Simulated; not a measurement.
# Sr₂N: levels along high-symmetry lines

```
Sr N
1.0
     1.92043    1.10876    6.99850
    -1.92043    1.10876    6.99850
     0.00000   -2.21752    6.99850
Sr N
2 1
Direct
  0.26830 0.26830 0.26830
  0.73170 0.73170 0.73170
  0.00000 0.00000 0.00000
```

Atoms are numbered in the order listed.

Structure from Materials Project entry mp-1245 (possibly hypothetical), not relaxed further.

These are results of an electronic-structure code, DFT, r2SCAN, all-electron LAPW, scalar-relativistic, not measurements.

Numerical set-up: a Γ-centred 11×11×11 k mesh, Fermi–Dirac smearing of 0.03 eV, basis error target 1 meV/atom, no spin polarisation.

Points in fractions of the reciprocal vectors of this cell: Γ (0, 0, 0), T (0.5, 0.5, 0.5), H2 (0.817, 0.183, 0.5), H0 (0.5, -0.183, 0.183), L (0.5, 0, 0), S0 (0.342, -0.342, 0), S2 (0.658, 0, 0.342), F (0.5, 0, 0.5). The path joins them by straight lines in the order Γ–T–H2–H0–L–Γ–S0–S2–F; legs that retrace an earlier one aren't tabulated. Energies are in eV from the Fermi level.

(1) Metal or insulator at this level of theory?

(2) Tabulate bands 28 to 33, counted from the lowest band of the run, along the path.

Answers

(1) No gap opens: metallic or semimetallic.

(2) 
```csv
k (1/Å),point,band 28,band 29,band 30,band 31,band 32,band 33
0.00,Γ,-2.90,-2.07,-1.68,-1.68,3.09,3.16
0.11,,-2.99,-1.91,-1.68,-1.68,2.48,3.54
0.22,,-3.13,-1.68,-1.68,-1.56,1.76,3.74
0.34,,-3.23,-1.67,-1.67,-1.18,1.15,3.81
0.45,T,-3.27,-1.67,-1.67,-0.98,0.87,3.83
0.71,,-2.98,-1.92,-1.64,-0.89,1.44,2.63
0.97,,-2.36,-2.16,-1.60,-0.48,1.84,2.22
1.23,,-2.14,-1.96,-1.57,0.35,1.69,1.98
1.48,H2,-1.98,-1.92,-1.55,1.08,1.60,1.91
1.56,,-1.96,-1.92,-1.55,1.08,1.58,1.96
1.64,,-1.96,-1.92,-1.55,1.08,1.57,1.98
1.72,,-1.96,-1.92,-1.55,1.08,1.58,1.96
1.80,H0,-1.98,-1.92,-1.55,1.08,1.60,1.91
1.95,,-2.03,-1.84,-1.55,0.97,1.42,2.32
2.10,,-2.22,-1.69,-1.55,0.79,1.21,1.98
2.25,,-2.41,-1.56,-1.55,0.68,1.01,1.77
2.40,L,-2.48,-1.55,-1.50,0.65,0.93,1.71
2.64,,-2.49,-1.68,-1.52,-0.20,1.56,2.07
2.88,,-2.48,-2.15,-1.57,-0.78,1.96,2.75
3.12,,-2.69,-2.33,-1.64,-1.27,2.61,3.26
3.35,Γ,-2.90,-2.07,-1.68,-1.68,3.09,3.16
3.63,,-2.61,-2.38,-1.63,-1.16,2.47,3.41
3.91,,-2.42,-2.06,-1.57,-0.48,1.88,2.92
4.19,,-2.17,-1.80,-1.56,0.34,1.95,2.05
4.47,S0,-1.96,-1.92,-1.55,1.08,1.57,1.98
4.55,,-1.95,-1.93,-1.55,1.07,1.56,2.01
4.62,,-1.94,-1.94,-1.55,1.07,1.55,2.03
4.70,,-1.95,-1.93,-1.55,1.07,1.56,2.01
4.78,S2,-1.96,-1.92,-1.55,1.08,1.57,1.98
4.91,,-2.16,-1.80,-1.54,0.98,1.61,1.79
5.03,,-2.37,-1.68,-1.54,0.80,1.46,1.67
5.16,,-2.54,-1.56,-1.54,0.63,1.29,1.60
5.29,F,-2.60,-1.54,-1.52,0.56,1.22,1.57
```

Cost: the run behind this (3 atoms in its input) needed 2.3 min on one thread (processor not recorded). The program was a development build.
